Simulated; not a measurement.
Input and command of a calculation (plane waves; scalar-relativistic PAW potentials unless the input names others):

```yaml
crystal:
  lattice:
    - [0.0, -3.314538, 0.0]
    - [-3.314538, 0.0, 0.0]
    - [0.0, 0.0, -3.314538]
  atoms:
    - { symbol: Au, position: [0.4622873535, 0.5, 0.5] }
    - { symbol: Au, position: [0.0377126465, 0.0, 0.0] }
basis:
  ecutwfc: 420
kpoints:
  mp_grid: { grid: [14, 14, 14] }
hamiltonian:
  xc: lda
scf:
  occupations: { method: gaussian, width: 0.15 }
  max_iter: 2.5
output:
  forces: true
  eigenvalues: true
  stress: true
```

```bash
dft run input.yaml --threads 2 --pin off --max-ram 5120MiB --backend cpu --events-out ev --progress --plain --runs-dir out
```

Problem. What is wrong with this input?

Solution. The program refuses it, because of a value of the wrong type (scf.max_iter: not typed → 2.5). Without that key it is accepted.

Abridged log:
```
Error: YAML parse error: error: line 17 column 13: invalid u64
  --> <input>:17:13
   |
15 | scf:
16 |   occupations: { method: gaussian, width: 0.15 }
17 |   max_iter: 2.5
   |             ^ invalid u64
18 | output:
19 |   forces: true
   |
```